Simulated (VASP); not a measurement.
# SiS2 (I-42d) in VASP: equation of state, part 2 of 2

VASP 6.6.1.

### Step 3. Equation of state, PBE, 21.45 Å³/atom (volume scaled by 0.96)

The input, INCAR:

```
PREC = Accurate ; ENCUT = 520
EDIFF = 1E-7 ; ISMEAR = -1
SIGMA = 0.05 ; LREAL = False
LASPH = True ; NELM = 100
ALGO = Normal ; ISIF = 2
LWAVE = False ; LCHARG = False
GGA = PE ; NBANDS = 25
```

The input, KPOINTS:

```
Automatic mesh
0
Gamma
  7 7 7
```

The input, POSCAR:

```
SiS2
1.0
   -2.7420477299      2.7420477299      4.2783648576
    2.7420477299     -2.7420477299      4.2783648576
    2.7420477299      2.7420477299     -4.2783648576
S Si
4 2
Direct
    0.6579888700      0.6250000000      0.5329888700
    0.3750000000      0.9079888700      0.0329888700
    0.8750000000      0.3420111300      0.9670111300
    0.0920111300      0.1250000000      0.4670111300
    0.0000000000      0.0000000000      0.0000000000
    0.7500000000      0.2500000000      0.5000000000
```

Potentials or basis: VASP PAW PBE potentials, release 64 (S, Si).

On the command line:

```
> cat potpaw_PBE.64/S/POTCAR potpaw_PBE.64/Si/POTCAR > POTCAR
> mpirun -np 1 vasp_std > vasp.out
```

It took 1.8 min on 1 thread of AMD EPYC 9R45 (Zen 5), shared host; peak memory 0.31 GiB.

The run converged. Its results:

```yaml
Free_energy: -30.9920 eV
Pressure: 5.5 GPa
Largest_force: 0.694 eV/Å
Band_gap_on_the_k_mesh: 3.20 eV, indirect (least direct gap 3.29 eV)
```

Caveat: an odd mesh through Γ misses points on the zone boundary, where band edges often lie.

### Step 4. Equation of state, PBE, 21.89 Å³/atom (volume scaled by 0.98)

The input, INCAR:

```
SYSTEM = SiS2
PREC = Accurate
ENCUT = 520
EDIFF = 1E-7
ISMEAR = -1
SIGMA = 0.05
LREAL = .False.
LASPH = .True.
NELM = 100
ALGO = Normal
ISIF = 2
LWAVE = .False.
LCHARG = .False.
GGA = PE
NBANDS = 25
```

The input, KPOINTS:

```
Automatic mesh
0
Gamma
  7 7 7
  0 0 0
```

POSCAR: that of step 3 with these lines changed.

```diff
@@ -2,5 +2,5 @@
 1.0
-   -2.7420477299      2.7420477299      4.2783648576
-    2.7420477299     -2.7420477299      4.2783648576
-    2.7420477299      2.7420477299     -4.2783648576
+   -2.7609590015      2.7609590015      4.3078717545
+    2.7609590015     -2.7609590015      4.3078717545
+    2.7609590015      2.7609590015     -4.3078717545
 S Si
```

On the command line:

```
> cat potpaw_PBE.64/S/POTCAR potpaw_PBE.64/Si/POTCAR > POTCAR
> mpirun -np 1 vasp_std > vasp.out
```

Run time: 2.2 min. Hardware: 1 thread of AMD EPYC 9R45 (Zen 5), shared host; peak memory 0.32 GiB.

Results (log left out):

* Free energy: -31.0688 eV
* Pressure: 3.6 GPa
* Largest force: 0.445 eV/Å
* Band gap on the k mesh: 3.23 eV, indirect (least direct gap 3.33 eV)

Caveat: an odd mesh through Γ misses points on the zone boundary, where band edges often lie.

### Step 5. Equation of state, PBE, 22.79 Å³/atom (volume scaled by 1.02)

The input, INCAR:

```
PREC = Accurate ; ENCUT = 520
EDIFF = 1E-7 ; ISMEAR = -1
SIGMA = 0.05 ; LREAL = F
LASPH = T ; NELM = 60
ALGO = Normal ; ISIF = 2
LWAVE = F ; LCHARG = F
GGA = PE ; NBANDS = 25
```

The input, KPOINTS:

```
Automatic mesh
0
Gamma
  7 7 7
```

POSCAR: that of step 4 with these lines changed.

```diff
@@ -2,5 +2,5 @@
 1.0
-   -2.7609590015      2.7609590015      4.3078717545
-    2.7609590015     -2.7609590015      4.3078717545
-    2.7609590015      2.7609590015     -4.3078717545
+   -2.7980232766      2.7980232766      4.3657024372
+    2.7980232766     -2.7980232766      4.3657024372
+    2.7980232766      2.7980232766     -4.3657024372
 S Si
```

On the command line:

```
> cat potpaw_PBE.64/S/POTCAR potpaw_PBE.64/Si/POTCAR > POTCAR
> mpirun -np 1 vasp_std > vasp.out
```

Wall time 2 min (1 thread of AMD EPYC 9R45 (Zen 5), shared host); peak memory 0.33 GiB.

Results (log left out):

```yaml
Free_energy: -31.1344 eV
Pressure: 0.3 GPa
Band_gap_on_the_k_mesh: 3.28 eV, indirect (least direct gap 3.39 eV)
```

Caveat: an odd mesh through Γ misses points on the zone boundary, where band edges often lie.

### Step 6. Equation of state, PBE, 23.23 Å³/atom (volume scaled by 1.04)

The input, INCAR:

```
PREC = Accurate
ENCUT = 520
EDIFF = 1E-7
ISMEAR = -1
SIGMA = 0.05
LREAL = F
LASPH = T
NELM = 80
ALGO = Normal
ISIF = 2
LWAVE = F
LCHARG = F
GGA = PE
NBANDS = 25
```

The input, KPOINTS:

```
regular mesh
0
Gamma
  7 7 7
```

POSCAR: that of step 5 with these lines changed.

```diff
@@ -2,5 +2,5 @@
 1.0
-   -2.7980232766      2.7980232766      4.3657024372
-    2.7980232766     -2.7980232766      4.3657024372
-    2.7980232766      2.7980232766     -4.3657024372
+   -2.8161927680      2.8161927680      4.3940519487
+    2.8161927680     -2.8161927680      4.3940519487
+    2.8161927680      2.8161927680     -4.3940519487
 S Si
```

Potentials or basis: VASP PAW PBE potentials, release 64 (S, Si).

On the command line:

```
> cat potpaw_PBE.64/S/POTCAR potpaw_PBE.64/Si/POTCAR > POTCAR
> mpirun -np 1 vasp_std > vasp.out
```

Wall time 2.4 min (1 thread of AMD EPYC 9R45 (Zen 5), shared host); peak memory 0.33 GiB.

Results (log left out):

| Property | Result |
| --- | --- |
| Free energy | -31.1289 eV |
| Pressure | -1.1 GPa |
| Largest force | 0.196 eV/Å |
| Band gap on the k mesh | 3.29 eV, indirect (least direct gap 3.35 eV) |

Caveat: an odd mesh through Γ misses points on the zone boundary, where band edges often lie.

### Step 7. Equation of state, PBE, 23.68 Å³/atom (volume scaled by 1.06)

The input, INCAR:

```
SYSTEM = SiS2
  ALGO = Normal
  EDIFF = 1E-7
  ENCUT = 520
  GGA = PE
  ISIF = 2
  ISMEAR = -1
  LASPH = .True.
  LCHARG = .False.
  LREAL = .False.
  LWAVE = .False.
  NBANDS = 25
  NELM = 60
  PREC = Accurate
  SIGMA = 0.05
```

The input, KPOINTS:

```
k-points
0
Gamma
  7 7 7
  0 0 0
```

POSCAR: that of step 6 with these lines changed.

```diff
@@ -2,5 +2,5 @@
 1.0
-   -2.8161927680      2.8161927680      4.3940519487
-    2.8161927680     -2.8161927680      4.3940519487
-    2.8161927680      2.8161927680     -4.3940519487
+   -2.8341307852      2.8341307852      4.4220402953
+    2.8341307852     -2.8341307852      4.4220402953
+    2.8341307852      2.8341307852     -4.4220402953
 S Si
```

Potentials or basis: VASP PAW PBE potentials, release 64 (S, Si).

On the command line:

```
> cat potpaw_PBE.64/S/POTCAR potpaw_PBE.64/Si/POTCAR > POTCAR
> mpirun -np 1 vasp_std > vasp.out
```

OUTCAR:

```text
SYSTEM = SiS2
   EDIFF = 1E-7
   ENCUT = 520
   GGA = PE
   ISIF = 2
   ISMEAR = -1
   LASPH = .True.
   LREAL = .False.
   NELM = 60
   PREC = Accurate

 Found     40 irreducible k-points:

 Following reciprocal coordinates:
            Coordinates               Weight
  0.000000  0.000000  0.000000      1.000000
  0.142857 -0.000000  0.000000      8.000000
  0.285714  0.000000  0.000000      8.000000
  0.428571  0.000000 -0.000000      8.000000
  0.142857  0.142857  0.000000      8.000000
  0.285714  0.142857  0.000000     16.000000
[... 249 lines left out ...]
  -------------------------------------------------------------------------------------
  Total       -2.2227158     -2.2227158     -1.6884600      0.0000000      0.0000000      0.0000000
  in kB      -25.0652513    -25.0652513    -19.0405236      0.0000000      0.0000000      0.0000000
  external PRESSURE =     -23.0570087 kB  Pullay stress =       0.0000000 kB

 VOLUME and BASIS-vectors are now :
 -----------------------------------------------------------------------------
  energy-cutoff  :      520.00
  volume of cell :      142.08
      direct lattice vectors                 reciprocal lattice vectors
    -2.834130785  2.834130785  4.422040295     0.000000000  0.176420934  0.113069978
     2.834130785 -2.834130785  4.422040295     0.176420934  0.000000000  0.113069978
     2.834130785  2.834130785 -4.422040295     0.176420934  0.176420934  0.000000000

 POSITION                                       TOTAL-FORCE (eV/Angst)
 -----------------------------------------------------------------------------------
      1.41707      1.60405      3.31653        -0.000000      0.378277     -0.000000
      1.60405     -1.41707      5.52755         0.378277     -0.000000     -0.000000
      1.23008      4.25120      1.10551        -0.378277      0.000000     -0.000000
      1.41707      1.23008     -1.10551        -0.000000     -0.378277     -0.000000
      0.00000      0.00000      0.00000        -0.000000      0.000000     -0.000000
     -0.00000      2.83413      2.21102        -0.000000      0.000000      0.000000
 -----------------------------------------------------------------------------------
    total drift:                                0.000000      0.000000      0.000000

  FREE ENERGIE OF THE ION-ELECTRON SYSTEM (eV)
  ---------------------------------------------------
  free  energy   TOTEN  =       -31.1011557191 eV

  energy  without entropy=      -31.1011557190  energy(sigma->0) =      -31.10115572
```

OSZICAR:

```text
N       E                     dE             d eps       ncg     rms          rms(c)
DAV:   1     0.151196936666E+03    0.15120E+03   -0.12957E+04  2000   0.106E+03
DAV:   2    -0.189310501975E+02   -0.17013E+03   -0.15987E+03  2703   0.188E+02
DAV:   3    -0.315673595765E+02   -0.12636E+02   -0.12520E+02  2668   0.540E+01
DAV:   4    -0.318009222703E+02   -0.23356E+00   -0.23328E+00  2512   0.898E+00
DAV:   5    -0.318071984075E+02   -0.62761E-02   -0.62742E-02  2689   0.146E+00    0.159E+01
DAV:   6    -0.311629923006E+02    0.64421E+00   -0.10087E+00  2315   0.425E+00    0.105E+01
DAV:   7    -0.311051137107E+02    0.57879E-01   -0.44275E-01  2483   0.284E+00    0.269E+00
DAV:   8    -0.311005409999E+02    0.45727E-02   -0.46058E-02  2469   0.104E+00    0.719E-01
DAV:   9    -0.311010394043E+02   -0.49840E-03   -0.40961E-03  2624   0.360E-01    0.252E-01
DAV:  10    -0.311010729545E+02   -0.33550E-04   -0.75220E-04  2478   0.130E-01    0.123E-01
DAV:  11    -0.311011403485E+02   -0.67394E-04   -0.10876E-04  2568   0.632E-02    0.282E-02
DAV:  12    -0.311011543017E+02   -0.13953E-04   -0.19091E-05  2631   0.244E-02    0.288E-02
DAV:  13    -0.311011556041E+02   -0.13024E-05   -0.24516E-06  2672   0.797E-03    0.808E-03
DAV:  14    -0.311011557094E+02   -0.10534E-06   -0.48780E-07  2519   0.379E-03    0.165E-03
DAV:  15    -0.311011557191E+02   -0.96866E-08   -0.84668E-08  1581   0.153E-03
   1 F= -.31101156E+02 E0= -.31101156E+02  d E =-.404011E-10
```

stdout:

```text
POSCAR found type information on POSCAR S Si
 POSCAR found :  2 types and       6 ions
 scaLAPACK will be used
 LDA part: xc-table for (Slater+PW92), standard interpolation
 POSCAR, INCAR and KPOINTS ok, starting setup
 FFT: planning ... GRIDC
 FFT: planning ... GRID_SOFT
 FFT: planning ... GRID
 WAVECAR not read
 entering main loop
```

Wall time 2.4 min (1 thread of AMD EPYC 9R45 (Zen 5), shared host); peak memory 0.33 GiB.

What came out:

```
Free energy            : -31.1012 eV
Pressure               : -2.3 GPa
Largest force          : 0.378 eV/Å
Band gap on the k mesh : 3.25 eV, indirect (least direct gap 3.30 eV)
```

Caveat: an odd mesh through Γ misses points on the zone boundary, where band edges often lie.

### Step 8. Equation of state, PBE

Potentials or basis: VASP PAW PBE potentials, release 64 (S, Si).

This step only gathers the single runs of the series.

Results:

| Property | Result |
| --- | --- |
| Equilibrium volume | 22.90 Å³/atom |
| Bulk modulus at fixed shape and positions | 73 GPa |
| Pressure derivative of the bulk modulus | 4.4 |

Energy against volume, from the lowest point:
```csv
volume (Å³/atom),energy (meV/atom)
20.999,42.18
21.446,23.74
21.892,10.93
22.339,3.18
22.786,0.00
23.233,0.92
23.679,5.54
```

Caveat: the cell was scaled at fixed shape and fractional positions, which overstates the stiffness of a crystal with free parameters, most of all of layers and chains.
